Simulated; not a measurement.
CdCO3 (started from an entry of an open crystallographic database), relaxed with r2SCAN. It is trigonal, R-3c (No. 167); conventional cell a = 4.945 Å, c = 16.300 Å, 11.50 Å³ an atom. Cd has 6 O at 2.30 Å; C has 3 O at 1.29 Å; O has 1 C at 1.29 Å and 2 Cd at 2.30 Å.

```
Cd C O
1.0
     2.47236    1.42742    5.43335
    -2.47236    1.42742    5.43335
     0.00000   -2.85484    5.43335
Cd C O
2 2 6
Direct
  0.00000 0.00000 0.00000
  0.50000 0.50000 0.50000
  0.25000 0.25000 0.25000
  0.75000 0.75000 0.75000
  0.51005 0.98995 0.25000
  0.25000 0.51005 0.98995
  0.98995 0.25000 0.51005
  0.48995 0.01005 0.75000
  0.75000 0.48995 0.01005
  0.01005 0.75000 0.48995
```

5 runs of the program on this cell differ in the functional (and in the settings that go with it). Levels are in eV from each run's valence top; v1 is the last filled band, c1 the first empty one.

Run A, mean stress -1.7 GPa (compression positive):
```
point     v2     v1    c1    c2
    Γ  -0.86  -0.86  6.02  7.57
    T  -1.54  -1.54  6.76  6.76
   H₂  -0.27  -0.27  8.72  8.72
    L  -0.39  -0.39  8.27  8.27
```

Run B, mean stress -0.5 GPa (compression positive):
```
point     v2     v1    c1    c2
    Γ  -0.88  -0.88  4.74  6.23
    T  -1.55  -1.55  5.45  5.45
   H₂  -0.26  -0.26  7.37  7.37
    L  -0.38  -0.38  6.94  6.94
```

Run C, mean stress -5.3 GPa (compression positive):
```
point     v2     v1    c1    c2
    Γ  -0.96  -0.96  2.69  4.10
    T  -1.57  -1.57  3.33  3.33
   H₂  -0.25  -0.25  5.14  5.14
    L  -0.37  -0.37  4.74  4.74
```

Run D, mean stress -0.6 GPa (compression positive):
```
point     v2     v1    c1    c2
    Γ  -0.88  -0.88  5.49  7.02
    T  -1.55  -1.55  6.21  6.21
   H₂  -0.26  -0.26  8.15  8.15
    L  -0.39  -0.39  7.72  7.72
```

Run E, mean stress +5.3 GPa (compression positive):
```
point     v2     v1    c1    c2
    Γ  -0.95  -0.95  2.88  4.28
    T  -1.54  -1.54  3.54  3.54
   H₂  -0.25  -0.25  5.33  5.33
    L  -0.36  -0.36  4.95  4.95
```

**Question.** Match the runs to LDA, PBE, HSE06, DDH-PBE0, PBE0.

**Answer.** A is DDH-PBE0, B is HSE06, C is LDA, D is PBE0, E is PBE. In order of the gap: LDA 2.69, PBE 2.88, HSE06 4.74, PBE0 5.49, DDH-PBE0 6.02 eV.

(Simulation; spin polarisation is off.)

The runs are scalar-relativistic, without spin-orbit coupling.

The program warns that its thresholds are loose for a hybrid's stress.

The meshes of the hybrids are coarse, so their gaps aren't converged to the digits shown.

The PAW potentials are those of the set soft_1; totals can't be set beside those of other sets.

Timing: 8 timed runs behind this (inputs of 10 atoms) took 2.7 s to 1.8 min of wall time each (median 33 s), on 4 threads of Intel Xeon 6975P-C (Granite Rapids). Of these: LDA single point, 2.7 s; PBE band structure, 4.2 s; PBE relaxation, 16 s; r2SCAN relaxation, 18 s; HSE06 single point, 71 s; PBE0 single point, 82 s. Launch command: `dft run input.yaml --threads 4 --pin off --max-ram 7372MiB --backend cpu --events-out ev --progress --plain --runs-dir out`. Each time covers all that its run computed. The hosts were shared, so the times are rough. The program was a development build.
